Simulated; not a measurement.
## Li₂CuO₂ (Immm): does the start matter?

Computed with an electronic-structure code (plane waves, PAW): LDA+U, U_eff = 8.0 eV (Dudarev form) on Cu d, fully localised double counting, scalar-relativistic datasets, 420 eV, PAW set soft_2 (made for PBE), 8×8×8 mesh, Gaussian smearing of 0.05 eV.

```
Li Cu O
1.0
    -1.43011    1.82724    4.68870
     1.43011   -1.82724    4.68870
     1.43011    1.82724   -4.68870
Li Cu O
2 1 2
Direct
  0.78690 0.28690 0.50000
  0.21310 0.71310 0.50000
  0.50000 0.00000 0.50000
  0.35770 0.35770 0.00000
  0.64230 0.64230 0.00000
```

The structure is that of a cell as deposited in COD, unrelaxed.

Cell and atoms stay fixed, and the cell was started in 11 ways, without spin–orbit coupling. The starts were built for 9 d electrons on Cu, a formal count that the converged states needn't keep. Starting moments of the plain starts: Cu3 1.00 μB (atoms counted from 1).

Energies count from the lowest free state found; constrained states (a lock kept on the moments, or spin off) can lie above or below free ones. A natural orbital (eigenvector of a shell's occupation matrix) is counted as filled above 0.75 (0.9 in a metal) and as partly filled from 0.35 up to that; ↑ and ↓ are the spin channels.

| state | reached from | ΔE (meV/atom) | gap (eV) | P (GPa) | cell spin moment (μB) | site spin moments (μB) | shell filling | Hubbard energy (eV/cell) | flags |
| --- | --- | --- | --- | --- | --- | --- | --- | --- | --- |
| 1 | ferromagnetic start, free, symmetry kept, no search; ferromagnetic start, free, default search; total moment held at first, then free, 0.50 μB per cell; 1 more | 0.0 | 0.83 | -5.2 | 1.00 | Cu 0.58; O 0.19 | Cu 5↑ 4↓(+1 partly), 9.41 e | 1.20 | – |
| 2 | site moments held at Cu3 0.61 μB (constrained) | 0.4 | 0.98 | – | 1.00 | Cu 0.61; O 0.18 | Cu 5↑ 4↓(+1 partly), 9.39 e | 1.19 | – |
| 3 | site moments held at Cu3 0.47 μB (constrained) | 6.6 | 0.21 | – | 1.00 | Cu 0.46; O 0.22 | Cu 5↑ 4↓(+1 partly), 9.47 e | 1.22 | – |
| 4 | total moment locked, 0.90 μB per cell (constrained) | 9.7 | metal | -4.9 | 0.90 | Cu 0.53; O 0.16 | Cu 5↑ 4↓(+1 partly), 9.44 e | 1.24 | – |
| 5 | total moment locked, 0.75 μB per cell (constrained) | 26.6 | metal | -4.6 | 0.75 | Cu 0.46; O 0.13 | Cu 5↑ 4↓(+1 partly), 9.48 e | 1.29 | – |
| 6 | total moment locked, 0.50 μB per cell (constrained) | 54.4 | metal | -4.1 | 0.50 | Cu 0.32; O 0.08 | Cu 5↑ 4↓(+1 partly), 9.54 e | 1.35 | – |
| 7 | total moment locked at zero, no site moments, 0.00 μB per cell (constrained) | 79.6 | metal | -3.8 | 0.00 | under 0.05 | Cu 4↑(+1 partly) 4↓(+1 partly), 9.59 e | 1.39 | – |
| 8 | no spin polarisation | 79.6 | metal | -3.8 | 0.00 | under 0.05 | Cu 4 filled, 1 partly in each spin, 9.59 e | 1.39 | – |

The lowest free state (state 1) has a gap of 0.83 eV and a whole-number cell moment of 1 μB, as a collinear insulator must have. Its natural occupations are Cu3 spin up: 0.98 0.99 1.00 1.00 1.00; Cu3 spin down: 0.46 0.98 1.00 1.00 1.00. Since all bands are wholly filled or empty, the fractional occupations (0.46) come from mixing of the shell with the neighbours' orbitals (covalency), or for a nearly full d shell with the ion's own s orbital, not from partly filled bands.

All 4 free starts end within 3 meV/atom of the lowest, so here the result hardly hangs on the start.

With one Cu ion in the cell, Cu moments can't oppose each other.

In the lowest free state the fixed cell carries a pressure of -5.2 GPa (the cell is larger than this level of theory would relax to) and forces up to 0.13 eV/Å; relaxing would change energies and could change the order of close states.

A still lower state can't be excluded. For metallic states the mesh is coarse, so energy differences carry some meV/atom. The cell holds one Cu ion, so the antiparallel Cu order, through which DFT+U opens the gap of many cuprates, can't form in it. U is one value of a scan, not fitted to this compound, so the states needn't resemble the real material's. Stress under a held lock on site moments or directions isn't converged. Gaps are Kohn–Sham gaps over the k-mesh alone and may be smaller between its points.

Cost: 11 timed runs behind this (inputs of 5 atoms) took 2.9 to 11 s of wall time each (median 7.8 s), on 4 threads of Arm Neoverse V2. Launch command: `dft run input.yaml --threads 4 --pin off --max-ram 6144MiB --backend cpu --events-out ev --progress --plain --runs-dir out`. The hosts were shared with other jobs. The program was a development build.
